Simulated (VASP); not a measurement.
Something may be wrong with this VASP 6.6.1 calculation of MgTe.

Contents of run.py:

```python
from ase.calculators.vasp import Vasp
from ase.dft.dos import DOS
from ase.io import read

atoms = read('POSCAR')
calc = Vasp(
    directory='calc',
    xc='am05',
    pp='PBE',
    setups='recommended',
    prec='Accurate',
    encut=520,
    ediff=1e-07,
    ismear=-5,
    sigma=0.05,
    lreal=False,
    lasph=True,
    nelm=68,
    algo='Damped',
    isif=2,
    lwave=False,
    lcharg=False,
    lnoncollinear=True,
    lorbit=11,
    lsorbit=True,
    gga_compat=False,
    time=4.0,
    kpts=[5, 5, 5],
    gamma=True,
)
atoms.calc = calc

print('energy (eV):', atoms.get_potential_energy())
print('free energy (eV):', atoms.get_potential_energy(force_consistent=True))
print('forces (eV/A):')
print(atoms.get_forces())
print('stress (eV/A^3, Voigt):', atoms.get_stress())
print('Fermi level (eV):', calc.get_fermi_level())
dos = DOS(calc, width=0.2, window=(-10, 10), npts=301)
print('E - E_F (eV), DOS (1/eV)')
for e, g in zip(dos.get_energies(), dos.get_dos()):
    print(f'{e:8.3f} {g:10.4f}')
```

Contents of POSCAR:

```
MgTe
1.0
   -0.0137100000      3.1890830000      3.1997690000
    3.2627430000     -0.0713550000      3.2574140000
    3.2024220000      3.1864080000     -0.0110340000
Te Mg
1 1
Direct
    0.2500000000      0.2500000000      0.2500000000
    0.0000000000      0.0000000000      0.0000000000
```

Potentials or basis: VASP PAW PBE potentials, release 64 (Te, Mg).

The run is started by

```sh
$ python run.py
```

Output:

```text

```

OUTCAR:

```text
ENCUT = 520.000000
   EDIFF = 1.00e-07
   GGA = AM
[... 255 lines left out ...]
  free energy    TOTEN  =       606.87530013 eV

  energy without entropy =      606.87530013  energy(sigma->0) =      606.87530013
```

Task: What happened, and what is wrong with the input?

Result: The calculation hadn't finished when its time ran out. The input holds a flaw that was put in on purpose: damping step far too long (ALGO = Damped; TIME = 4).

Run time: the VASP run behind this (2 atoms in its input) was stopped at its time limit after 5 min of wall time on one MPI rank of Intel Xeon Platinum 8488C (Sapphire Rapids). The host was shared with other jobs, which can slow a run.
